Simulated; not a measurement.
## SnPt: the effect of functional

Crystal: SnPt.

```
Pt Sn
1.0
     4.07387    0.00000    0.00000
    -2.03694    3.52808    0.00000
     0.00000    0.00000    5.40399
Pt Sn
2 2
Direct
  0.00000 0.00000 0.50000
  0.00000 0.00000 0.00000
  0.66667 0.33333 0.75000
  0.33333 0.66667 0.25000
```

The cell isn't the ideal one: volume scaled by 0.98.

Alike in all runs:

| Quantity | Value |
| --- | --- |
| Program | unnamed code |
| Task | single point |
| Potentials or basis | all-electron LAPW, scalar-relativistic |
| Basis error allowed | 0.002 eV/atom |
| k mesh | 8 × 8 × 5 |
| Occupations | fermi-dirac, width 0.05 eV |
| Spin | no spin polarisation |

```tsv
functional	cutoff	pressure (GPa)
LDA	266 eV (chosen from the basis error)	?
PBEsol	267 eV (chosen from the basis error)	4.9
r2SCAN	267 eV (chosen from the basis error)	7.2
```

What does the run with functional LDA give?

Pressure 1.4 GPa.

Time and hardware: 3 timed runs behind this (inputs of 4 atoms) took 11 to 15 s of wall time each, on 2 threads of Intel Xeon 6975P-C (Granite Rapids). The hosts were shared, so the times are rough. The program was a development build.
